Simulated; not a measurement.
SrZn2N2 (P-3m1) from a database of computed structures, relaxed with r2SCAN, was run under altered settings. All numbers are computed, without spin polarisation but where a row says otherwise.

```yaml
crystal:
  lattice:
    - [3.52738, 0.00000, 0.00000]
    - [-1.76369, 3.05480, 0.00000]
    - [0.00000, 0.00000, 6.22432]
  atoms:
    - { symbol: Sr, position: [0.00000, 0.00000, 0.50000] }
    - { symbol: Zn, position: [0.66667, 0.33333, 0.12860] }
    - { symbol: Zn, position: [0.33333, 0.66667, 0.87140] }
    - { symbol: N, position: [0.66667, 0.33333, 0.77684] }
    - { symbol: N, position: [0.33333, 0.66667, 0.22316] }
```

The base run's other keys:
```yaml
kpoints:
  mp_grid: { grid: [6, 6, 2] }
hamiltonian:
  xc: hse06
scf:
  occupations: { method: fixed }
  n_extra_bands: 5
```

It takes 20 iterations with 1299 plane waves at 420 eV and 14 k points, and leaves a mean stress of +0.42 GPa. The gap over this mesh is 1.657 eV. It ran on 4 threads of Arm Neoverse N1, on a shared host.

Outcomes, with energy and stress as changes against the base:
```
                                                       setting    outcome  ΔF (meV/atom)  Δ mean stress (GPa)  gap on the mesh (eV)  iterations  wall time
                                         hamiltonian.xc: wpbeh  converged              –                 +0.3                 1.629          21       27 s
scf.occupations: cold 0.5 (narrowed to 0.23 eV by the program)  converged            0.0                  0.0                 1.657          28       26 s
```
A dash marks a value that wasn't obtained or can't be compared. Stress is positive in compression. The base took 27 s. The base's mesh is coarse for a hybrid, so its own values aren't converged.

- hamiltonian.xc: wpbeh. The mean stress moves by +0.3 GPa and the gap on the mesh by -0.028 eV (to 1.629). It's another functional on the same cell, so totals aren't comparable.

Within 1 meV an atom, 0.1 GPa and 0.005 eV of the base stay: scf.occupations: cold 0.5.

Spin-orbit coupling is left out.

The stress of a hybrid is loosely converged in these runs.

The meshes of the hybrids are coarse, so their gaps aren't converged to the digits shown.
